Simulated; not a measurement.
# What a change of settings does to a run on Li$_{2}$S

The cell is COD entry 1010874, as deposited and not checked against the literature; nothing was relaxed.

First run: DFT, PBE, PAW with the program's default frozen-core files, scalar-relativistic.

Command: `dft run input.yaml --threads 1 --pin off --max-ram 3072MiB --backend cpu --events-out ev --progress --plain --runs-dir out` The run took about 26 s on 1 thread of a shared machine.

```yaml
crystal:
  lattice:
    - [0.0, 2.854, 2.854]
    - [2.854, 0.0, 2.854]
    - [2.854, 2.854, 0.0]
  atoms:
    - { symbol: Li, position: [0.25, 0.25, 0.25] }
    - { symbol: Li, position: [0.75, 0.75, 0.75] }
    - { symbol: S, position: [0.0, 0.0, 0.0] }
kpoints:
  mp_grid: { grid: [7, 7, 7] }
  band_path:
    path:
      - [0.0, 0.0, 0.0]
      - [0.5, 0.0, 0.5]
      - [0.625, 0.25, 0.625]
      - [0.375, 0.375, 0.75]
      - [0.0, 0.0, 0.0]
      - [0.5, 0.5, 0.5]
      - [0.5, 0.25, 0.75]
      - [0.5, 0.0, 0.5]
    npoints: 14
scf:
  occupations: { method: fermi_dirac, width: 0.02 }
hamiltonian:
  xc: pbe
  pseudopotentials: { kind: paw }
output:
  forces: true
  stress: true
  eigenvalues: true
  efg: { contact_densities: true }
  populations: true
  bader: true
  dos: { projected: true, de: 0.2, e_range: [-14, 8] }
  write_density: true
  write_potential: true
  elf: true
  volumetric_format: npy
```

Result: converged; pressure -0.05 GPa; gap on the k mesh 3.54 eV (the mesh can miss the band edges); 6 SCF iterations.

The input is then changed:

```diff
@@ -9,5 +9,5 @@
     - { symbol: S, position: [0.0, 0.0, 0.0] }
 kpoints:
-  mp_grid: { grid: [7, 7, 7] }
+  mp_grid: { grid: [5, 5, 5] }
   band_path:
     path:
@@ -22,5 +22,5 @@
     npoints: 14
 scf:
-  occupations: { method: fermi_dirac, width: 0.02 }
+  occupations: { method: gaussian, width: 0.1 }
 hamiltonian:
   xc: pbe
@@ -32,9 +32,3 @@
   efg: { contact_densities: true }
   populations: true
-  bader: true
-  dos: { projected: true, de: 0.2, e_range: [-14, 8] }
-  write_density: true
-  write_potential: true
-  elf: true
-  volumetric_format: npy
```

(1) Predict the outcome of the changed run.

Answers

(1) It converged; energy at zero smearing +0.4 meV/atom from the first run; pressure -0.04 GPa; gap on the k mesh 3.68 eV (the mesh can miss the band edges); 6 SCF iterations.
